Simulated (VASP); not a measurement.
**CsH: single point with PBE**

The system is CsH.

```
Cs H
1.0
     0.00000    2.35288    2.35288
     2.35288    0.00000    2.35288
     2.35288    2.35288    0.00000
Cs H
1 1
Cartesian
  0.0000 0.0000 0.0000
  2.3529 2.3529 2.3529
```

| Quantity | Value |
| --- | --- |
| Program | VASP 6.6.1 |
| Task | single point |
| Functional | PBE |
| Potentials or basis | VASP PAW PBE potentials, release 64 (Cs_sv, H) |
| Cutoff | 520 eV |
| k mesh | 4 × 4 × 4 |
| Occupations | fermi-dirac, width 0.01 eV |
| Spin | no spin polarisation |
| Dipole correction | no |
| Further INCAR settings | ALGO = Normal; EDIFF = 1e-07; NBANDS = 12 |

| Item | Value |
| --- | --- |
| Pressure | 48.0 GPa |
| Band gap on the k mesh | none (metal or under the smearing width) |

Levels at points of the mesh, in eV from the Fermi level:
```csv
k point,band 1,band 2,band 3,band 4,band 5,band 6,band 7,band 8,band 9,band 10
"(0.00, 0.00, 0.00)",-24.64,-7.25,-7.25,-7.25,-2.93,4.29,4.29,4.29,8.45,8.74
"(0.50, 0.00, 0.00)",-22.95,-13.96,-8.00,-8.00,0.01,0.54,3.29,3.29,11.32,12.35
"(0.50, 0.50, 0.00)",-22.40,-12.87,-9.60,-9.60,-5.80,-0.52,12.70,12.71,13.41,13.48
```

It took 4.4 s on 1 thread of Intel(R) Xeon(R) Platinum 8488C (Sapphire Rapids) (shared host), peak memory 0.15 GiB.

Caveat: the k mesh is coarse (spacing up to 0.58 Å⁻¹), so the values aren't converged; the pressure on the cell as given is tens of GPa. Spin-orbit coupling is left out, which matters for the levels of Cs.
